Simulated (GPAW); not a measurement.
# TiH2 (I4/mmm) in GPAW: single point with PBE

Aim: the single point of TiH2 with PBE.

Program: GPAW 26.7.0. These are calculated values, not measurements. Logs are shortened: lines on timing, memory, paths and dates and some standing lists are left out, and cuts for length are marked. The log counts tension as positive stress, the text compression.

## (1) Starting point

The structure is tetragonal, space group I4/mmm (No. 139). Conventional cell: a = 3.193 Å, b = 3.193 Å, c = 4.267 Å, α = 90.00°, β = 90.00°, γ = 90.00°. Around Ti (site symmetry 4/mmm) lie 8 H at 1.92 Å. H (site symmetry -4m2) is surrounded by 4 Ti at 1.92 Å and 2 H at 2.13 Å.

## (2) Single point, PBE

Contents of run.py:

```python
from ase.dft.bandgap import bandgap
from ase.io import read, write
from ase.units import Bohr, GPa
from gpaw import GPAW, PW
from gpaw.elf import elf_from_dft_calculation

atoms = read('TiH2.xyz')

calc = GPAW(mode=PW(600),
            xc='PBE',
            kpts={'size': (12, 12, 12), 'gamma': True},
            occupations={'name': 'methfessel-paxton', 'order': 0, 'width': 0.02},
            nbands=18,
            convergence={'density': 1e-05, 'energy': 1e-05},
            maxiter=150,
            txt='gpaw.txt')
atoms.calc = calc
energy = atoms.get_potential_energy()
forces = atoms.get_forces()
stress = atoms.get_stress()
calc.write('gs.gpw')
write('result.traj', atoms)
print(f'Energy: {energy:.6f} eV')
print('Forces (eV/A):')
print(forces.round(4))
print('Stress (GPa):', (stress / GPa).round(3))
print('Fermi level:', round(calc.get_fermi_level(), 4), 'eV')
print(f'Gap: {bandgap(calc)[0]:.4f} eV, direct: {bandgap(calc, direct=True)[0]:.4f} eV')

# fields on the real-space grid
write('density.cube', atoms, data=calc.get_pseudo_density() * Bohr**3)
write('potential.cube', atoms, data=calc.get_electrostatic_potential())
write('elf.cube', atoms, data=elf_from_dft_calculation(calc).data)
```

Contents of TiH2.xyz:

```xyz
3
Lattice="-1.5965000000 1.5965000000 2.1335000000 1.5965000000 -1.5965000000 2.1335000000 1.5965000000 1.5965000000 -2.1335000000" Properties=species:S:1:pos:R:3 pbc="T T T"
Ti     0.0000000000      0.0000000000      0.0000000000
H      1.5965000000      0.0000000000      1.0667500000
H      0.0000000000      1.5965000000      1.0667500000
```

Potentials or basis: GPAW PAW data sets (gpaw-data 1.2.1), pw.

The run is started by

```bash
> OMP_NUM_THREADS=1 python run.py
```

gpaw.txt:

```text
__  _  _
 | _ |_)|_||  |
 |__||  | ||/\| - 26.7.0

Input parameters:
  mode=PW(ecut=600.0),
  convergence={'density': 1e-05, 'energy': 1e-05},
  kpts=MonkhorstPack(size=(12, 12, 12), gamma=True),
  maxiter=150,
  nbands=18,
  occupations=Occupations(name='methfessel-paxton', order=0, width=0.02),
  xc=XC(name='PBE')

Diagonalizing LCAO Hamiltonian
Converting LCAO to pw mode

        H
           H

       Ti

Atoms  # Å, Bohr magnetons
|   | symbol |        x |        y |        z |    initial magnetic moments |
|---|--------|----------|----------|----------|-----------------------------|
| 0 |     Ti | 0.000000 | 0.000000 | 0.000000 | ( 0.0000,  0.0000,  0.0000) |
| 1 |      H | 1.596500 | 0.000000 | 1.066750 | ( 0.0000,  0.0000,  0.0000) |
| 2 |      H | 0.000000 | 1.596500 | 1.066750 | ( 0.0000,  0.0000,  0.0000) |

Unit cell  # Å
| periodic |         x |         y |         z |  lengths |     angles |
|----------|-----------|-----------|-----------|----------|------------|
|      yes | -1.596500 |  1.596500 |  2.133500 | 3.106356 | 118.145904 |
|      yes |  1.596500 | -1.596500 |  2.133500 | 3.106356 | 118.145904 |
|      yes |  1.596500 |  1.596500 | -2.133500 | 3.106356 |  93.242555 |

Number of symmetries: 16
Symmetry operations  # r_c * U_cc + t_c -> r_c
|    | kind |            matrix            |
|----|------|------------------------------|
|  0 |  σ   |  1, 1, 1,  0, 0,-1,  0,-1, 0 |
|  1 |  C4  |  1, 1, 1,  0, 0,-1, -1, 0, 0 |
|  2 |  E   |  1, 0, 0,  0, 1, 0,  0, 0, 1 |
|  3 |  σ   |  1, 0, 0,  0, 1, 0, -1,-1,-1 |
|  4 |  σ   |  0, 1, 0,  1, 0, 0,  0, 0, 1 |
|  5 |  C2  |  0, 1, 0,  1, 0, 0, -1,-1,-1 |
|  6 |  C2  |  0, 0, 1, -1,-1,-1,  1, 0, 0 |
|  7 |  S4  |  0, 0, 1, -1,-1,-1,  0, 1, 0 |
|  8 |  C4  |  0, 0,-1,  1, 1, 1,  0,-1, 0 |
|  9 |  σ   |  0, 0,-1,  1, 1, 1, -1, 0, 0 |
| 10 |  σ   |  0,-1, 0, -1, 0, 0,  1, 1, 1 |
| 11 |  C2  |  0,-1, 0, -1, 0, 0,  0, 0,-1 |
| 12 |  C2  | -1, 0, 0,  0,-1, 0,  1, 1, 1 |
| 13 |  i   | -1, 0, 0,  0,-1, 0,  0, 0,-1 |
| 14 |  S4  | -1,-1,-1,  0, 0, 1,  1, 0, 0 |
| 15 |  C2  | -1,-1,-1,  0, 0, 1,  0, 1, 0 |

BZ-sampling:
  Number of BZ points: 1728
  Number of IBZ points: 163

  Monkhorst-Pack size: [12, 12, 12]
  Monkhorst-Pack shift: [0.041666666666666664, 0.041666666666666664, 0.041666666666666664]

K-points  # in reciprocal-cell coordinates
|     |                                coordinates |     weight |
|-----|--------------------------------------------|------------|
|   0 | ( -0.00000000,  -0.00000000,  -0.00000000) | 0.00057870 |
|   1 | (  0.08333333,  -0.08333333,  -0.00000000) | 0.00231481 |
|   2 | (  0.08333333,  -0.08333333,   0.08333333) | 0.00231481 |
|   3 | (  0.08333333,  -0.00000000,  -0.00000000) | 0.00462963 |
|   4 | (  0.08333333,   0.08333333,  -0.08333333) | 0.00115741 |
|   5 | (  0.16666667,  -0.16666667,  -0.00000000) | 0.00231481 |
|   6 | (  0.16666667,  -0.16666667,   0.08333333) | 0.00462963 |
|   7 | (  0.16666667,  -0.16666667,   0.16666667) | 0.00231481 |
|   8 | (  0.16666667,  -0.08333333,  -0.00000000) | 0.00925926 |
|   9 | (  0.16666667,  -0.08333333,   0.08333333) | 0.00462963 |
| ... |                                            |            |
| 162 | (  0.50000000,   0.50000000,   0.50000000) | 0.00057870 |

Plane wave coefficients: 744
Cutoff: 600.0 eV

Spin-components: 1 (collinear spins)
Bands:           18
Projectors:      12
Spin-degeneracy: 2
Datatype:        complex128

Parallelization:
  kpt:    1
  domain: 1
  band:   1

Density:
  Valence electrons: 14.0
  Components: 1
  Grid points: [18 18 18]
  Charge: 0.0  # |e|

Potential:
  Grid points: [18 18 18]

species:
  Ti:
    name:    Titanium
    Z:       22.0
    valence: 12
    core:    10
    charge:  0.0  # [|e|]
    compensation charges:
      type: gauss
      rc: 0.38  # [Å]
      lmax: 2
    cutoffs:
      filter: 2.23  # [Å]
      core: 1.02  # [Å]
    projectors
    | kind |    occ | energy [eV] | rcut [Å] |
    |------|--------|-------------|----------|
    |   3s |  2.000 |     -62.623 |    1.270 |
    |   4s |  2.000 |      -4.466 |    1.270 |
    |   3p |  6.000 |     -38.862 |    1.058 |
    |   4p |  0.000 |      -1.466 |    1.058 |
    |   3d |  2.000 |      -4.258 |    1.058 |
    |    d |        |      22.953 |    1.058 |

    Using partial waves for Ti as LCAO basis

  H:
    name:    Hydrogen
    Z:       1.0
    valence: 1
    core:    0
    charge:  0.0  # [|e|]
    compensation charges:
      type: gauss
      rc: 0.15  # [Å]
      lmax: 2
    cutoffs:
      filter: 0.85  # [Å]
      core: 0.53  # [Å]
    projectors
    | kind |    occ | energy [eV] | rcut [Å] |
    |------|--------|-------------|----------|
    |   1s |  1.000 |      -6.494 |    0.476 |
    |    s |        |      20.717 |    0.476 |
    |    p |        |       0.000 |    0.476 |

    Using partial waves for H as LCAO basis

Reference energy: -23248.994606  # eV

eigensolver:
  PPCG
  Converge bands: occupied
  niter=2

density mixing:
  MSR1-Mixer
  Pratt-step length: 0.05
  Maximum mixing coefficient: 0.75
  Old densities: 10
  SVD Regularization: 0.005
  Good broyden scale: 1.0
  Trust region scale: 1.0
  Backstep threshold: 4.0
  History deletion threshold: 6.0
  Fourier metric: weight=20.0, sigma=0.015

occupation numbers:
  Methfessel-Paxton:
    width: 0.0200  # eV
    order: 0

poisson solver:
  ecut: 4800.0  # eV

xc functional:
  name: PBE with 2 nearest neighbor stencil

convergence criteria:
- Maximum integral of absolute [dens]ity change: 1e-05 electrons / valence electron
- Maximum [total energy] change in last 3 cyles: 1e-05 eV / valence electron
- Maximum integral of absolute [eigenst]ate change: 4e-08 eV^2 / valence electron
maximum number of iterations: 150

SCF iterations
|iter     | |      energy | eigst |  dens |
|---------|-|-------------|-------|-------|
|iter:   1| |  -15.728097 | +0.12 |       |
|iter:   2| |  -15.550509 | -2.92 | -1.04 |
|iter:   3| |  -14.913955 | -1.67 | -1.08 |
|iter:   4| |  -14.904655 | -2.87 | -1.71 |
|iter:   5| |  -14.904174 | -3.88 | -2.19 |
|iter:   6| |  -14.904301 | -5.37 | -3.02 |
|iter:   7| |  -14.904323 | -6.12 | -3.50 |
|iter:   8| |  -14.904323c| -8.10c| -4.63 |
|iter:   9| |  -14.904323c| -8.24c| -5.06c|

Converged in 9 steps
Energy contributions relative to reference atoms: (reference = -23248.994606)

Energy contributions:
  Kinetic:          12.983786
  Coulomb:         -13.869984
  Zero:              0.000507
  External:          0.000000
  Xc:              -14.018559
  Entropy:          -0.000146
  Spinorbit:         0.000000
  ----------------------------
  Free energy:     -14.904396
  Extrapolated:    -14.904323

dipole moment: (-5.072703, -5.072703, -6.778962)  # |e|*Ang

Fermi level: 7.950
Eigenvalues  # (at kpt = [-0.000, -0.000, -0.000])
| band index |      eig [eV] | occ [0-2] |
|------------|---------------|-----------|
|          0 |       -49.288 |     2.000 |
|          1 |       -25.385 |     2.000 |
|          2 |       -25.385 |     2.000 |
|          3 |       -25.360 |     2.000 |
|          4 |        -2.561 |     2.000 |
|          5 |         7.617 |     2.000 |
[... 8 lines left out ...]
|         14 |        24.644 |     0.000 |
|         15 |        26.008 |     0.000 |
|        ... |               |           |
|         17 |        26.704 |     0.000 |

No gap
No difference between direct/indirect transitions

Forces  # eV/Ang
|        x |        y |        z |
|----------|----------|----------|
| -0.00000 | -0.00000 |  0.00000 |  # Ti   0
| -0.00000 |  0.00000 |  0.00000 |  # H    1
|  0.00000 |  0.00000 | -0.00000 |  # H    2

Stress tensor  # eV/Ang^3
|        x |        y |        z |
|----------|----------|----------|
| 0.007605 | 0.000000 | 0.000000 |
| 0.000000 | 0.007605 | 0.000000 |
| 0.000000 | 0.000000 | 0.010968 |

# Writing to gs.gpw (mode='')
```

It took 37 s on 1 thread of Arm Neoverse V2, shared host; peak memory 0.19 GiB.

Results:

```
Free energy            : -14.9044 eV
Pressure               : -1.4 GPa
Band gap on the k mesh : none (metal or under the smearing width)
```

Stress tensor (GPa, compression positive):
```
-1.22  0.00  0.00
 0.00 -1.22  0.00
 0.00  0.00 -1.76
```
